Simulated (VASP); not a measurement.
Runs of VASP 6.6.1 on GaP. It takes space group P6_3mc (No. 186, hexagonal). The conventional cell has a = 3.842 Å, b = 3.842 Å, c = 6.333 Å, α = 90.00°, β = 90.00°, γ = 120.00°. Around Ga (site symmetry 3m) lie 4 P at 2.36 to 2.37 Å. Around P (site symmetry 3m) lie 4 Ga at 2.36 to 2.37 Å. Measurements of this composition are mostly on another form, of space group No. 216.

```csv
task,level,cell,cutoff (eV),smearing,gap on the mesh (eV),pressure (GPa),relaxed volume (Å³/atom),largest force (eV/Å)
single point,PBE,as given,520,gaussian 0.012 eV,1.37,2.6,-,-
band structure,RPBE,as given,520,fermi-dirac 0.05 eV,1.46,-,-,-
relaxation of cell and atoms,revPBE,relaxed,600,fermi-dirac 0.05 eV,1.31,0.0,21.24,0.01
relaxation of cell and atoms,AM05,relaxed,600,fermi-dirac 0.05 eV,(b),0.0,(c),0.01
band structure,revPBE,as given,520,fermi-dirac 0.05 eV,(a),3.9,-,-
relaxation of cell and atoms,RPBE,relaxed,600,fermi-dirac 0.05 eV,1.31,-0.1,21.41,0.01
band structure,PW91,as given,520,fermi-dirac 0.05 eV,1.36,-,-,-
band structure,PBE,as given,520,fermi-dirac 0.05 eV,1.37,2.5,-,-
relaxation of cell and atoms,BLYP,relaxed,600,fermi-dirac 0.05 eV,1.06,0.0,21.97,-
band structure,BLYP,as given,520,fermi-dirac 0.05 eV,1.40,-,-,-
band structure,AM05,as given,520,fermi-dirac 0.05 eV,1.33,-0.4,-,0.01
single point,PBE,as given,520,gaussian 0.011 eV,1.37,2.5,-,-
```

Alike in all rows: potentials or basis VASP PAW PBE potentials, release 64 (Ga_d, P); no spin polarisation; k mesh 8 × 8 × 4.

Problem. Fill in the values left out.

Solution. (a) 1.43; (b) 1.34; (c) 20.14.

Caveats: the PAW data sets were made with another functional, which shifts forces and pressure a little (some runs).

A k mesh can miss the band edges, and the runs leave out spin-orbit coupling on Ga.

Timing: 12 timed runs behind this (inputs of 4 atoms) needed 85 s to 4.8 min of wall time each (median 2.4 min), on one MPI rank of various AMD EPYC and Intel Xeon processors. Of these: PBE single point (2 runs), 85 s to 1.7 min each; revPBE cell relaxation, 1.9 min; PW91 band structure, 2.3 min; RPBE cell relaxation, 2.5 min; AM05 band structure, 3.7 min; PBE band structure, 4.8 min. Launch command: `mpirun -np 1 vasp_std > vasp.out`. The times give a sense of scale, and aren't a controlled comparison. The hosts were shared with other jobs, which can slow a run.
